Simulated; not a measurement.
The system is NbTe2.

```
Te Nb
1.0
     3.72046    0.00000    0.00000
    -1.86023    3.22202    0.00000
     0.00000    0.00000    7.14827
Te Nb
2 1
Direct
  0.33333 0.66667 0.25437
  0.66667 0.33333 0.74563
  0.00000 0.00000 0.00000
```

Measurements of this composition are mostly on another form, of space group No. 12.

Below is the output of the program for this cell. Logs are shortened: lines on timing, memory, paths and dates and some standing lists are left out, and cuts for length are marked.

```text
Warning: RAYON_NUM_THREADS=2 ignored (pool sized by the plan → 2); use --threads N
LAPW: plane waves up to 7.836 Å⁻¹, error target 2.0e-3 eV per atom; small_component_spin mean_spin; Nb in spheres of 1.340 Å, 29 of its electrons in bands, Dirac shells []; Te in spheres of 1.390 Å, 24 of its electrons in bands, Dirac shells [] (how accurate: hamiltonian.pseudopotentials.lapw.basis_error, Limitations)
Engine: dft, aarch64-unknown-linux-gnu
Pseudopotentials: kind: all_electron
Pseudopotential: Te, LAPW, valence charge 24, lapw/all_electron/scalar/gaussian/Te, Koelling and Harmon's equation, gaussian nucleus
Pseudopotential: Nb, LAPW, valence charge 29, lapw/all_electron/scalar/gaussian/Nb, Koelling and Harmon's equation, gaussian nucleus
Functional definition: PBEsol
  exchange = pbesol_x
  correlation = pbesol_c
Crystal: 3 atoms, lattice volume = 85.689 Å³
Basis set: ecut = 233.96778513700153 eV, 677 PW (Γ), exchange–correlation at level 2
Bands: 47, of which v1, the nominal top of the filled ones, is band 39 counted from 1 (38 counted from 0)
Symmetry: 12 space group operations
Space group: P-3m1 (ITA 164), of the structure as read, at distance tolerance 4.4e-5 Å
k-points: 17 of 108
Non-local potential: Te, projectors of the file, none
Non-local potential: Nb, projectors of the file, none
Initial density: superposition of atomic densities (chi_scale 0.1, normalization cell, long waves kept (reshape's long-wave potential 0.20 eV rms))
Initial wavefunctions: plane waves of lowest kinetic energy (no species holds an atomic orbital)
Functional: x = pbesol(κ = 0.804, μ = 0.12345679012345678), c = pbesol(β = 0.046)
iter 1 solved again at ethr=2.51e-3 eV; its pass at ethr=1.00e-1 eV (dr2=1.93e0 eV) is discarded
[... 134 lines left out ...]
  k-point 16: bands = ["-330.9662", "-330.9662", "-330.9415", "-180.8289", "-180.8289", "-180.8104", "-180.8039", "-180.8039", "-146.5075", "-146.5075", "-96.6264", "-96.6264", "-96.6264", "-96.6264", "-96.5842", "-96.5842", "-42.7344", "-24.0861", "-24.0806", "-24.0806", "-24.0794", "-24.0566", "-24.0566", "-24.0556", "-24.0530", "-24.0297", "-24.0297", "-18.8979", "-18.8979", "-18.7445", "1.9947", "1.9947", "8.3756", "8.4109", "8.4109", "9.5472", "10.0236", "10.0236", "13.4658", "13.4658", "13.6711", "15.8093", "15.8093", "17.5217", "18.8701", "18.8701", "20.0353"]
--- Elastic constants: 3 strain directions × 2 members + reference (group order 12) ---
  dense FFT box of the reference and of every strained cell: 20×20×36
  strains applied: 11, 33, 23; error gains: componentwise 1.00 (the most a stress slope's error grows in a printed constant), spectral 1.41 (1 for all six strains in a standard setting)
  C = ∂σ_k/∂η_j (tension-positive GPa; Voigt order 11 22 33 23 13 12):
       106.998     30.728     52.841    -27.271     -0.000      0.000
        30.728    106.998     52.841     27.271      0.000     -0.000
        54.468     54.468    123.922      0.000      0.000     -0.000
       -27.269     27.269     -0.000     64.199     -0.000      0.000
        -0.000      0.000     -0.000      0.000     64.199    -27.269
         0.000      0.000      0.000      0.000    -27.271     38.135
  reference stress σ⁰ (GPa):      4.035      4.035      2.406      0.000     -0.000      0.000
  no Pulay correction (none for the plane-wave cutoff is built on LAPW): the batch's stresses and constants are at fixed plane waves
  C* (energy form; C + prestress term) asymmetry max|C*_kj − C*_jk| = 2.430e-3 GPa — a small one proves nothing (zero by symmetry where the batch's group is 432, −43m or m−3m); a large one is finite-difference/SCF noise where every solve meets its electron count
  moduli (Voigt/Reuss/Hill, GPa): K = 68.22/66.16/67.19   G = 46.63/32.00/39.31   E = 98.69   ν = 0.255
  mechanically stable: yes (min eigenvalue of sym C = 20.94 GPa)
  where every solve meets its electron count the energy-path curvature estimates C_jj along a normal strain and C_jj − ¼(σ⁰_aa + σ⁰_bb) along a shear (ab), closely only under elastic.basis: deformed
  strain η (Voigt 11):  stress-route row diagonal C_11 = 107.00 GPa, energy-path curvature d²(F+E_count)/dδ²/Ω₀ = 106.99 GPa
         δ    σ_11 (GPa)             F (eV)   n_scf  n_hpsi   n_pw
    -2.000e-3       3.8195     -473502.0582030      10   59778    714
     2.000e-3       4.2475     -473502.0495723      10   59660    714
  strain η (Voigt 33):  stress-route row diagonal C_33 = 123.92 GPa, energy-path curvature d²(F+E_count)/dδ²/Ω₀ = 123.92 GPa
         δ    σ_33 (GPa)             F (eV)   n_scf  n_hpsi   n_pw
    -2.000e-3       2.1568     -473502.0564424       9   27603    714
     2.000e-3       2.6525     -473502.0512967       9   27549    714
  strain η (Voigt 23):  stress-route row diagonal C_44 = 64.20 GPa, energy-path curvature d²(F+E_count)/dδ²/Ω₀ = 62.59 GPa
         δ    σ_23 (GPa)             F (eV)   n_scf  n_hpsi   n_pw
    -2.000e-3      -0.1287     -473502.0539350       8   51070    714
     2.000e-3       0.1281     -473502.0539353       8   51085    714
```

Problem. What input gives this log?

Solution. Elastic constants with PBEsol, no spin polarisation. The files as run (others can give the same):

input.yaml
```yaml
crystal:
  lattice:
    - [3.7204640793, 0.0, 0.0]
    - [-1.8602320396, 3.2220164065, 0.0]
    - [0.0, 0.0, 7.1482664684]
  atoms:
    - { symbol: Te, position: [0.3333333333, 0.6666666667, 0.25436777] }
    - { symbol: Te, position: [0.6666666667, 0.3333333333, 0.74563223] }
    - { symbol: Nb, position: [0.0, 0.0, 0.0] }
kpoints:
  mp_grid: { grid: [6, 6, 3] }
scf:
  occupations: { method: fermi_dirac, width: 0.05 }
hamiltonian:
  xc: pbesol
  pseudopotentials: { kind: all_electron, lapw: { basis_error: 0.002 } }
output:
  forces: true
  stress: true
elastic:
  mode: clamped_ion
  stencil: two_point
```

Potentials or basis: all-electron LAPW, scalar-relativistic.
Run with:
```console
$ dft run input.yaml --threads 2 --pin off --max-ram 8192MiB --backend cpu --events-out ev --progress --plain --runs-dir out
```

Caveat: the k mesh is thin for a metal, which can move the energy by tens of meV per atom; a metal's response needs a denser mesh; the cell is more than 3 GPa from zero pressure, which shifts response properties; elastic constants of metals need much finer meshes, so these are rough; this functional lacks dispersion, which binds the layers, so the pressure and a relaxed spacing across them are unreliable.

Timing: the PBEsol elastic-constant run behind this (3 atoms in its input) needed 83 s of wall time on 2 threads of Arm Neoverse V1, with a peak memory of 0.46 GiB. The host was shared, so the time is rough. The program was a development build.
